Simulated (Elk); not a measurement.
## BAs: equation of state with LDA

**Experimental background.**

From “Basic Physical Properties of Cubic Boron Arsenide”, 2019, arxiv:1911.11281, for a bulk crystal of BAs: bulk modulus 148 GPa.

The system is BAs.

```xyz
2
Lattice="0.0000 2.3885 2.3885 2.3885 0.0000 2.3885 2.3885 2.3885 0.0000" Properties=species:S:1:pos:R:3 pbc="T T T"
As    3.5827    3.5827    3.5827
B     0.0000    0.0000    0.0000
```

* Program: Elk 11.2.3 (patched build)
* Task: equation of state
* Functional: LDA
* Potentials or basis: APW+lo converged
* rgkmax: 10
* k mesh: 10 × 10 × 10
* Occupations: fermi-dirac, width 0.05 eV
* Spin: no spin polarisation

- Equilibrium volume: 13.25 Å³/atom
- Bulk modulus: 147 GPa
- Pressure derivative of the bulk modulus: 4.1

Energy against volume, from the lowest point:
| volume (Å³/atom) | energy (meV/atom) |
| --- | --- |
| 12.809 | 6.80 |
| 13.081 | 0.65 |
| 13.354 | 0.00 |
| 13.626 | 4.30 |
| 13.899 | 13.06 |
| 14.171 | 25.83 |
| 14.444 | 42.22 |

All runs of the series together: 14 min on 4 threads of Arm Neoverse V2, on a shared host.

Measured bulk modulus of BAs: 148 GPa (quoted in “Basic Physical Properties of Cubic Boron Arsenide”, 2019, arxiv:1911.11281). This calculation gives 147 GPa (-0.6 %). The fit is for a static lattice scaled at fixed shape and fixed fractional positions.

LDA usually gives volumes a few per cent too small.
